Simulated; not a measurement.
Crystal: HgSe.

```
Hg Se
1.0
     0.00000    3.03600    3.03600
     3.03600    0.00000    3.03600
     3.03600    3.03600    0.00000
Hg Se
1 1
Cartesian
  3.0373 6.0116 3.0827
  4.5527 4.6144 4.5073
```

The cell isn't the ideal one: all atoms moved at random, sigma 0.1 Å a component.

Program: an electronic-structure code. Alike in all runs: task single point; level HSE06 form with a typed share of exact exchange; potentials or basis built-in PAW; no spin polarisation; cell all atoms moved at random, sigma 0.1 Å a component; k mesh 4 × 4 × 4; cutoff (eV) 420; smearing fermi-dirac 0.05 eV; the mesh is coarse, so values aren't converged.

Q: Order these runs on this cell by their band gap on the k mesh, lowest first.
A. screening (1/Å) 0.2; share of exact exchange 0.5
B. screening (1/Å) 0.15; share of exact exchange 0.25
C. screening (1/Å) 0.2; share of exact exchange 0.4
D. screening (1/Å) 0.2; share of exact exchange 0.1

A: D (0.05 eV), B (0.31 eV), C (0.66 eV), A (1.03 eV).

Caveats: all runs use coarse meshes; spin-orbit coupling is left out, which moves the levels of the heavy elements.

Run times: 4 timed runs behind this (inputs of 2 atoms) needed 78 s to 2.2 min of wall time each, on 2 threads of AMD EPYC 7571. Launch command: `dft run input.yaml --threads 2 --pin off --max-ram 5632MiB --backend cpu --events-out ev --progress --plain --runs-dir out`. The hosts were shared with other jobs. The program was a development build.
